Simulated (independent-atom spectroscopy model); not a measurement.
**X-ray fluorescence of Li₇Sn₂**

Material: Li₇Sn₂, density 3.007 g/cm³ (from a DFT-relaxed cell). Simulated primary fluorescence of a thick homogeneous sample (Sherman equation, xraylib cascade cross sections); no secondary enhancement or detector response. Only a fixed set of main lines is modelled (Kα, Kβ; from Sc Lℓ, Lη, Lα, Lβ1-4,6,15, Lγ1-3; from Gd Mα and Mβ, which are rough), and Siegbahn partners within 80 eV are merged at their weighted mean. Lines under 1 keV or 0.3 % are left out.

Input settings:

```yaml
task: "xrf"
elements: ["Li", "Sn"]
counts: [7, 2]
density: 3.007   # g/cm^3
photon_energy: 17.479   # keV
incidence_angle: 45   # deg
take_off_angle: 45   # deg
```

Conditions: 17.479 keV photons, incidence 45°, take-off 45° from the surface.

| energy (keV) | assignment | relative intensity | depth (μm) |
| --- | --- | --- | --- |
| 3.045 | Sn Lℓ | 2.8 | 4.5 |
| 3.272 | Sn Lη | 1.2 | 5.4 |
| 3.443 | Sn Lα1,2 | 100.0 | 6.1 |
| 3.663 | Sn Lβ1 | 54.5 | 7.0 |
| 3.734 | Sn Lβ3,4 | 47.3 | 7.3 |
| 3.792 | Sn Lβ6 | 0.95 | 7.6 |
| 3.905 | Sn Lβ2,15 | 15.9 | 8.1 |
| 4.132 | Sn Lγ1 | 3.0 | 3.2 |
| 4.376 | Sn Lγ2,3 | 3.4 | 2.7 |

The depth is the 1/e sampling depth of each line in this geometry.

No peak is listed for Li: its lines are not excited, lie outside the range or fall under the cut.
